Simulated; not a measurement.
# TiO2 with a defect (O vacancy): a single-point run

Aim: the field gradients at the nuclei of TiO2 with a defect (O vacancy), from a sound single-point run.

Program: an electronic-structure code. Level of theory: Kohn-Sham DFT, with the functional, basis and potentials that each input names. These are calculated values, not measurements.

### 1 The starting structure

The structure is orthorhombic, space group Pmm2 (No. 25). Conventional cell: a = 6.505 Å, b = 8.878 Å, c = 6.505 Å, α = 90.00°, β = 90.00°, γ = 90.00°. Ti (site symmetry m) has 5 O at 1.95 to 1.98 Å as nearest neighbours. Ti (site symmetry mm2) has 6 O at 1.95 to 1.98 Å as nearest neighbours. Ti (site symmetry m) is surrounded by 6 O at 1.95 to 1.98 Å. Ti (site symmetry mm2) is surrounded by 5 O at 1.95 to 1.98 Å. Only part of the 19 independent sites is listed.

The input asks for a charge of +2 e on the cell.

Structure file:

```
Ti O
1.0
     4.59984    4.59984    0.00000
    -4.59984    4.59984    0.00000
     0.00000    0.00000    8.87764
Ti O
12 23
Cartesian
  2.2999 2.2999 0.0000
  2.2999 2.2999 2.9592
  2.2999 2.2999 5.9184
  -2.2999 2.2999 0.0000
  -2.2999 2.2999 2.9592
  -2.2999 2.2999 5.9184
  0.0000 0.0000 1.4796
  0.0000 0.0000 4.4388
  0.0000 0.0000 7.3980
  0.0000 4.5998 1.4796
  0.0000 4.5998 4.4388
  0.0000 4.5998 7.3980
  3.2000 3.2000 4.4388
  3.2000 3.2000 7.3980
  -1.3998 3.2000 1.4796
  -1.3998 3.2000 4.4388
  -1.3998 3.2000 7.3980
  -0.9001 5.4999 0.0000
  -0.9001 5.4999 2.9592
  -0.9001 5.4999 5.9184
  -0.9001 0.9001 0.0000
  -0.9001 0.9001 2.9592
  -0.9001 0.9001 5.9184
  0.9001 3.6997 0.0000
  0.9001 3.6997 2.9592
  0.9001 3.6997 5.9184
  -3.6997 3.6997 0.0000
  -3.6997 3.6997 2.9592
  -3.6997 3.6997 5.9184
  1.3998 1.3998 1.4796
  1.3998 1.3998 4.4388
  1.3998 1.3998 7.3980
  1.3998 5.9997 1.4796
  1.3998 5.9997 4.4388
  1.3998 5.9997 7.3980
```

### 2 The run

Contents of input.yaml:

```yaml
crystal:
  lattice:
    - [4.5998373239, 4.5998373239, 0.0]
    - [-4.5998373239, 4.5998373239, 0.0]
    - [0.0, 0.0, 8.87764068]
  atoms:
    - { symbol: Ti, position: [0.5, 0.0, 0.0] }
    - { symbol: Ti, position: [0.5, 0.0, 0.3333333333] }
    - { symbol: Ti, position: [0.5, 0.0, 0.6666666667] }
    - { symbol: Ti, position: [0.0, 0.5, 0.0] }
    - { symbol: Ti, position: [0.0, 0.5, 0.3333333333] }
    - { symbol: Ti, position: [0.0, 0.5, 0.6666666667] }
    - { symbol: Ti, position: [0.0, 0.0, 0.1666666667] }
    - { symbol: Ti, position: [0.0, 0.0, 0.5] }
    - { symbol: Ti, position: [0.0, 0.0, 0.8333333333] }
    - { symbol: Ti, position: [0.5, 0.5, 0.1666666667] }
    - { symbol: Ti, position: [0.5, 0.5, 0.5] }
    - { symbol: Ti, position: [0.5, 0.5, 0.8333333333] }
    - { symbol: O, position: [0.69567868, 0.0, 0.5] }
    - { symbol: O, position: [0.69567868, 0.0, 0.8333333333] }
    - { symbol: O, position: [0.19567868, 0.5, 0.1666666667] }
    - { symbol: O, position: [0.19567868, 0.5, 0.5] }
    - { symbol: O, position: [0.19567868, 0.5, 0.8333333333] }
    - { symbol: O, position: [0.5, 0.69567868, 0.0] }
    - { symbol: O, position: [0.5, 0.69567868, 0.3333333333] }
    - { symbol: O, position: [0.5, 0.69567868, 0.6666666667] }
    - { symbol: O, position: [0.0, 0.19567868, 0.0] }
    - { symbol: O, position: [0.0, 0.19567868, 0.3333333333] }
    - { symbol: O, position: [0.0, 0.19567868, 0.6666666667] }
    - { symbol: O, position: [0.5, 0.30432132, 0.0] }
    - { symbol: O, position: [0.5, 0.30432132, 0.3333333333] }
    - { symbol: O, position: [0.5, 0.30432132, 0.6666666667] }
    - { symbol: O, position: [0.0, 0.80432132, 0.0] }
    - { symbol: O, position: [0.0, 0.80432132, 0.3333333333] }
    - { symbol: O, position: [0.0, 0.80432132, 0.6666666667] }
    - { symbol: O, position: [0.30432132, 0.0, 0.1666666667] }
    - { symbol: O, position: [0.30432132, 0.0, 0.5] }
    - { symbol: O, position: [0.30432132, 0.0, 0.8333333333] }
    - { symbol: O, position: [0.80432132, 0.5, 0.1666666667] }
    - { symbol: O, position: [0.80432132, 0.5, 0.5] }
    - { symbol: O, position: [0.80432132, 0.5, 0.8333333333] }
total_charge: 2
kpoints:
  mp_grid: { grid: [3, 3, 2] }
scf:
  occupations: { method: fermi_dirac, width: 0.01 }
  max_iter: 60
hamiltonian:
  xc: pbe
  pseudopotentials: { kind: paw }
  hubbard: { sites: [{ species: Ti, l: d, u_eff: -5.0 }] }
output:
  forces: true
  stress: true
  populations: true
  efg:
    quadrupole_moments_barn: { Ti: 0.247, O: -0.02558 }
    contact_densities: true
```

Started as:

```
> dft run input.yaml --threads 1 --pin off --max-ram 3072MiB --backend cpu --events-out ev --progress --plain --runs-dir out
```

Log:

```text
Warning: RAYON_NUM_THREADS=1 ignored (pool sized by the plan → 1); use --threads N
Ti: projections on atomic orbitals take those of the free atom [Ne] 3s2 3p6 3d2 4s2, of charge +0.00 (hamiltonian.pseudopotentials.projection_atoms); the dataset's partial waves leave at most 4.1e-7 of an orbital's norm unspanned inside its sphere
O: projections on atomic orbitals take those of the free atom [He] 2s2 2p4, of charge +0.00 (hamiltonian.pseudopotentials.projection_atoms); the dataset's partial waves leave at most 1.9e-8 of an orbital's norm unspanned inside its sphere
Engine: dft, aarch64-unknown-linux-gnu
Pseudopotentials: kind: paw
Pseudopotential: Ti, paw, valence charge 12, recommended cutoff 420 eV (normal), Ti.paw
Pseudopotential: O, paw, valence charge 6, recommended cutoff 420 eV (normal), O.paw
Functional definition: PBE
  parameter kappa = 0.804
  parameter beta = 0.06672455060314922
  exchange = pbe_x(kappa = kappa, mu = beta*pi^2/3)
  correlation = pbe_c(beta = beta)
Crystal: 35 atoms, lattice volume = 375.675 Å³
Basis set: ecut = 420 eV, 7385 PW (Γ), exchange–correlation on 90×90×120 points (8 copies of the dense FFT grid, shifted against one another)
Bands: 175, of which v1, the nominal top of the filled ones, is band 140 counted from 1 (139 counted from 0)
Symmetry: 4 space group operations
Space group: Pmm2 (ITA 25), of the structure as read, at distance tolerance 7.2e-5 Å
k-points: 8 of 18 (time reversal used)
Non-local potential: Ti, projectors of the file, l = 0: 3, l = 1: 2, l = 2: 3, l = 3: 1
Non-local potential: O, projectors of the file, l = 0: 2, l = 1: 2, l = 2: 1
PAW form: soft (Blöchl's): semilocal exchange-correlation on the pseudo side does not see the compensation charge
PAW one-centre angular grid: Ti, 590 points (default); XC on 64 Gauss nodes
PAW one-centre angular grid: O, 110 points (default); XC on 64 Gauss nodes
Initial density: superposition of atomic densities (chi_scale 0.1, normalization cell, long waves of neutral atoms scaled as one to the charged cell's electrons under a Hubbard term (reshape's long-wave potential 0.26 eV rms, cloud 2.26 Å wide))
Initial wavefunctions: pseudopotential atomic-orbital guess
Functional: x = pbe(κ = 0.804, μ = 0.2195149727645171), c = pbe(β = 0.06672455060314922)
SCF iter   1: F=—  HF=-43173.455917 eV  |F-HF|=—  |Δ(HF+E_count)|=         —  Δρ=8.44e-2  dr2=3.24e1  ethr=3.10e-3  ⟨swp⟩=4.0  Hψ=4986  notcnv=0  defer=1
preconditioner: auto → Resta (q_TF=auto, 2.598 Å⁻¹)  ε∞=10.7  [insulator: Δε(μ)=0.441 eV  Ē_g=8.332 eV  σ=0.010 eV  W_gap=1.00  n_scr=122 (ndim 8)  ℏωp=26.0 eV  f_vac=0.000  D(μ)=0.00/eV (n_scr^D=0)  ε∞_Penn≈10.7]
SCF iter   2: F=—  HF=-43169.311726 eV  |F-HF|=—  |Δ(HF+E_count)|=    4.14e0  Δρ=6.98e-2  dr2=2.06e1  ethr=3.10e-3  ⟨swp⟩=3.0  Hψ=3110  notcnv=0  defer=232
SCF iter   3: F=—  HF=-43166.570750 eV  |F-HF|=—  |Δ(HF+E_count)|=    2.74e0  Δρ=2.83e-2  dr2=3.81e0  ethr=3.10e-3  ⟨swp⟩=3.6  Hψ=2010  notcnv=0  defer=232
[... 11 lines left out ...]
SCF iter  15: F=—  HF=-43165.916149 eV  |F-HF|=—  |Δ(HF+E_count)|=   1.17e-7  Δρ=9.86e-6  dr2=3.75e-7  ethr=4.90e-10  ⟨swp⟩=2.0  Hψ=1765  notcnv=0  defer=240
SCF iter  16: F=—  HF=-43165.916149 eV  |F-HF|=—  |Δ(HF+E_count)|=   1.06e-7  Δρ=5.93e-6  dr2=1.51e-7  ethr=1.34e-10  ⟨swp⟩=2.0  Hψ=1810  notcnv=0  defer=240
SCF iter  17: F=-43165.916149 eV  HF=-43165.916149 eV  |F-HF|=9.06e-9  |Δ(HF+E_count)|=   2.69e-8  Δρ=3.10e-6  dr2=3.86e-8  ethr=3.57e-11  ⟨swp⟩=11.0  Hψ=6094  notcnv=0
SCF 1 converged in 17 iterations: F = -43165.916149 eV  dr2 = 3.86e-8
SCF converged after 17 iterations
Free energy (F): -43165.916149 eV
Harris-Foulkes:  -43165.916149 eV  (|F-HF|=9.06e-9)
Internal energy: -43165.916149 eV  (E = F + TS)
E sigma→0 (E₀):  -43165.916149 eV
Fermi energy:    8.799929 eV
--- Per-component energies (eV) ---
  E_band       = -2423.112377
  E_kinetic    = 7255.992642
  E_local      = -18760.020926  (includes V_loc(G=0)·N_el)
  E_nonlocal   = 1145.738317
  E_hartree    = 7204.870784
  E_xc         = -2854.888452
[... 82 lines left out ...]
  atom  15  O  V_zz =    +1.325961   η = 0.3628   by run symmetry: allowed   C_q = -0.8201 MHz
            electrostatic potential = -624.045785 V   contact ρ = 2158.210491 e/Å³
  atom  16  O  V_zz =    +1.238933   η = 0.2889   by run symmetry: allowed   C_q = -0.7663 MHz
            electrostatic potential = -624.088013 V   contact ρ = 2158.254183 e/Å³
  atom  17  O  V_zz =    +1.238933   η = 0.2889   by run symmetry: allowed   C_q = -0.7663 MHz
            electrostatic potential = -624.088013 V   contact ρ = 2158.254183 e/Å³
  atom  18  O  V_zz =    -2.231288   η = 0.5429   by run symmetry: allowed   C_q = +1.3801 MHz
            electrostatic potential = -623.674978 V   contact ρ = 2158.273028 e/Å³
  atom  19  O  V_zz =    -2.231288   η = 0.5429   by run symmetry: allowed   C_q = +1.3801 MHz
            electrostatic potential = -623.674978 V   contact ρ = 2158.273028 e/Å³
  atom  20  O  V_zz =    +1.717227   η = 0.4799   by run symmetry: allowed   C_q = -1.0621 MHz
            electrostatic potential = -624.017496 V   contact ρ = 2158.254569 e/Å³
  atom  21  O  V_zz =    -1.867910   η = 0.6641   by run symmetry: allowed   C_q = +1.1553 MHz
            electrostatic potential = -623.647786 V   contact ρ = 2158.379953 e/Å³
  atom  22  O  V_zz =    -1.867910   η = 0.6641   by run symmetry: allowed   C_q = +1.1553 MHz
            electrostatic potential = -623.647786 V   contact ρ = 2158.379953 e/Å³
  atom  23  O  V_zz =    +1.226266   η = 0.5902   by run symmetry: allowed   C_q = -0.7585 MHz
            electrostatic potential = -623.973378 V   contact ρ = 2158.326601 e/Å³
  atom  24  O  V_zz =    -2.231288   η = 0.5429   by run symmetry: allowed   C_q = +1.3801 MHz
            electrostatic potential = -623.674978 V   contact ρ = 2158.273028 e/Å³
  atom  25  O  V_zz =    -2.231288   η = 0.5429   by run symmetry: allowed   C_q = +1.3801 MHz
            electrostatic potential = -623.674978 V   contact ρ = 2158.273028 e/Å³
  atom  26  O  V_zz =    +1.717227   η = 0.4799   by run symmetry: allowed   C_q = -1.0621 MHz
            electrostatic potential = -624.017496 V   contact ρ = 2158.254569 e/Å³
  atom  27  O  V_zz =    -1.867910   η = 0.6641   by run symmetry: allowed   C_q = +1.1553 MHz
            electrostatic potential = -623.647786 V   contact ρ = 2158.379953 e/Å³
  atom  28  O  V_zz =    -1.867910   η = 0.6641   by run symmetry: allowed   C_q = +1.1553 MHz
            electrostatic potential = -623.647786 V   contact ρ = 2158.379953 e/Å³
  atom  29  O  V_zz =    +1.226266   η = 0.5902   by run symmetry: allowed   C_q = -0.7585 MHz
            electrostatic potential = -623.973378 V   contact ρ = 2158.326601 e/Å³
  atom  30  O  V_zz =    +7.150269   η = 0.1298   by run symmetry: allowed   C_q = -4.4226 MHz
            electrostatic potential = -623.100940 V   contact ρ = 2158.149830 e/Å³
  atom  31  O  V_zz =    +4.487347   η = 0.6164   by run symmetry: allowed   C_q = -2.7755 MHz
            electrostatic potential = -623.378411 V   contact ρ = 2158.595389 e/Å³
  atom  32  O  V_zz =    +4.487347   η = 0.6164   by run symmetry: allowed   C_q = -2.7755 MHz
            electrostatic potential = -623.378411 V   contact ρ = 2158.595389 e/Å³
  atom  33  O  V_zz =    +1.319552   η = 0.3011   by run symmetry: allowed   C_q = -0.8162 MHz
            electrostatic potential = -624.016468 V   contact ρ = 2158.125908 e/Å³
  atom  34  O  V_zz =    +1.300505   η = 0.1935   by run symmetry: allowed   C_q = -0.8044 MHz
            electrostatic potential = -624.100667 V   contact ρ = 2158.253723 e/Å³
  atom  35  O  V_zz =    +1.300505   η = 0.1935   by run symmetry: allowed   C_q = -0.8044 MHz
            electrostatic potential = -624.100667 V   contact ρ = 2158.253723 e/Å³
--- Band table (eV; the first three rows and the last of 8) ---
[... 4 lines left out ...]
Occupation matrices written to <dir>
--- Löwdin populations: 35 sites ---
  site symbol       q [e]
     0     Ti     10.7949
     1     Ti     10.7949
     2     Ti     10.7420
     3     Ti     10.7555
     4     Ti     10.7555
     5     Ti     10.7460
     6     Ti     10.7812
     7     Ti     10.7548
     8     Ti     10.7548
     9     Ti     10.7760
    10     Ti     10.7460
    11     Ti     10.7460
    12      O      6.5181
    13      O      6.5181
    14      O      6.5367
    15      O      6.5340
    16      O      6.5340
    17      O      6.5425
    18      O      6.5425
    19      O      6.5249
    20      O      6.5387
    21      O      6.5387
    22      O      6.5234
    23      O      6.5425
    24      O      6.5425
    25      O      6.5249
    26      O      6.5387
    27      O      6.5387
    28      O      6.5234
    29      O      6.5022
    30      O      6.4624
    31      O      6.4624
    32      O      6.5568
    33      O      6.5329
    34      O      6.5329
  spilling = 0.002645 (of n_electrons = 280.000000)
```

Wall time 2.7 min (1 thread of Arm Neoverse V1, shared host); peak memory 1.1 GiB.

### 3 A second look at the input

The program finished normally. It gives a largest force of 5.1 eV/Å, which is large; a structure far from rest gives such values too, whatever the setting.

Look at the input: hamiltonian.hubbard.sites is [{species: Ti, l: d, u_eff: -5.0}]. The Hubbard parameter is far from any physical value.

The test: delete hamiltonian.hubbard.sites.

### 4 Second run, to compare

Other changes include scf.max_iter, output requests.

input.yaml: that of step 2 with these lines changed.

```diff
@@ -46,3 +46,2 @@
   occupations: { method: fermi_dirac, width: 0.01 }
-  max_iter: 60
 hamiltonian:
@@ -50,3 +49,2 @@
   pseudopotentials: { kind: paw }
-  hubbard: { sites: [{ species: Ti, l: d, u_eff: -5.0 }] }
 output:
@@ -58 +56,5 @@
     contact_densities: true
+  write_density: true
+  write_potential: true
+  elf: true
+  volumetric_format: npy
```

Started as:

```
> dft run input.yaml --threads 1 --pin off --max-ram 3072MiB --backend cpu --events-out ev --progress --plain --runs-dir out
```

From the output:

```text
[...]
Basis set: ecut = 420 eV, 7385 PW (Γ), exchange–correlation on 90×90×120 points (8 copies of the dense FFT grid, shifted against one another)
[...]
k-points: 8 of 18 (time reversal used)
[...]
SCF iter   1: F=—  HF=-43114.239567 eV  |F-HF|=—  |Δ(HF+E_count)|=         —  Δρ=1.81e-2  dr2=2.98e0  ethr=1.77e-3  ⟨swp⟩=5.0  Hψ=5029  notcnv=0  defer=96
preconditioner: auto → Resta (q_TF=auto, 2.598 Å⁻¹)  ε∞=9.2  [insulator: Δε(μ)=1.305 eV  Ē_g=9.094 eV  σ=0.010 eV  W_gap=1.00  n_scr=122 (ndim 8)  ℏωp=26.0 eV  f_vac=0.017  D(μ)=0.00/eV (n_scr^D=0)  ε∞_Penn≈9.2]
SCF iter   2: F=—  HF=-43113.730427 eV  |F-HF|=—  |Δ(HF+E_count)|=   5.09e-1  Δρ=9.39e-3  dr2=6.89e-1  ethr=1.07e-3  ⟨swp⟩=2.0  Hψ=1668  notcnv=0  defer=228
[...]
SCF iter  13: F=—  HF=-43113.547384 eV  |F-HF|=—  |Δ(HF+E_count)|=   9.20e-8  Δρ=5.90e-6  dr2=1.45e-7  ethr=1.82e-10  ⟨swp⟩=2.0  Hψ=2271  notcnv=0  defer=233
SCF iter  14: F=-43113.547384 eV  HF=-43113.547384 eV  |F-HF|=2.58e-9  |Δ(HF+E_count)|=   1.35e-8  Δρ=2.76e-6  dr2=3.41e-8  ethr=3.57e-11  ⟨swp⟩=14.5  Hψ=9252  notcnv=0
[...]
SCF converged after 14 iterations
Free energy (F): -43113.547384 eV
[...]
E sigma→0 (E₀):  -43113.547384 eV
Fermi energy:    9.227859 eV
[...]
  P = ⅓ Tr σ = 5.7692 GPa (57.692 kbar)
[...]
```

Run time: 2.3 min. Hardware: 1 thread of Arm Neoverse V1, shared host; peak memory 0.88 GiB.

The printed gradients, by site: 11 of 19, those nearest the defect, the farthest of each element and the two largest gradients.

| site | atoms | distance from the defect (Å) | V_zz (10²¹ V/m²) | η | C_Q (MHz) |
| --- | --- | --- | --- | --- | --- |
| Ti1 | 1, 2 | 1.95 | 13.62 | 0.08 | 81.4 (⁴⁹Ti) |
| Ti7 | 7 | 1.98 | 13.34 | 0.25 | 79.7 (⁴⁹Ti) |
| O30 | 30 | 2.55 | 7.28 | 0.34 | -4.51 (¹⁷O) |
| O18 | 18, 19, 24, 25 | 2.78 | -2.83 | 0.58 | 1.75 (¹⁷O) |
| O21 | 21, 22, 27, 28 | 2.78 | 1.46 | 0.94 | -0.901 (¹⁷O) |
| O13 | 13, 14 | 2.96 | -3.32 | 0.63 | 2.05 (¹⁷O) |
| O33 | 33 | 3.33 | 2.10 | 0.70 | -1.30 (¹⁷O) |
| Ti10 | 10 | 3.49 | -1.93 | 0.53 | -11.5 (⁴⁹Ti) |
| Ti8 | 8, 9 | 3.56 | -2.45 | 0.83 | -14.6 (⁴⁹Ti) |
| O16 | 16, 17 | 5.47 | 2.02 | 0.78 | -1.25 (¹⁷O) |
| Ti6 | 6 | 5.85 | -2.18 | 0.30 | -13.0 (⁴⁹Ti) |

Conventions: |V_zz| ≥ |V_yy| ≥ |V_xx|, η = (V_xx − V_yy)/V_zz, C_Q = eQV_zz/h. Quadrupole moments are those of Pyykkö's year-2017 table.

| run | ending | energy change | pressure (GPa) | gap (eV) | force (eV/Å) | cycles | time |
| --- | --- | --- | --- | --- | --- | --- | --- |
| first try | converged | -1.50 eV/atom (U changed: no physical gain or loss) | 2.3 | 0.68 | 5.07 | 17 | 2.7 min |
| second try | converged | 0 | 5.8 | 0.65 | 5.10 | 14 | 2.3 min |

### 5 Summary of results

| quantity | value |
| --- | --- |
| first try | converged, 17 SCF cycles |
| fault in the input | unphysical U |
| second try | converged, 14 SCF cycles |
| energy (zero set by the potentials) | -43113.5474 eV |
| pressure | 5.77 GPa |
| gap on the mesh | 0.65 eV |
| largest force | 5.104 eV/Å |
| largest V_zz in size | 13.62 × 10²¹ V/m² at Ti1 |

**Reading.** Both runs converge, but their results differ; on mending, the pressure goes from 2.3 to 5.8 GPa, the gap on the mesh goes from 0.68 to 0.65 eV, the largest force goes from 5.07 to 5.10 eV/Å. Only the second answers the question as it was meant. The largest force in the second run is 5.104 eV/Å, so the atoms are not at their relaxed places.
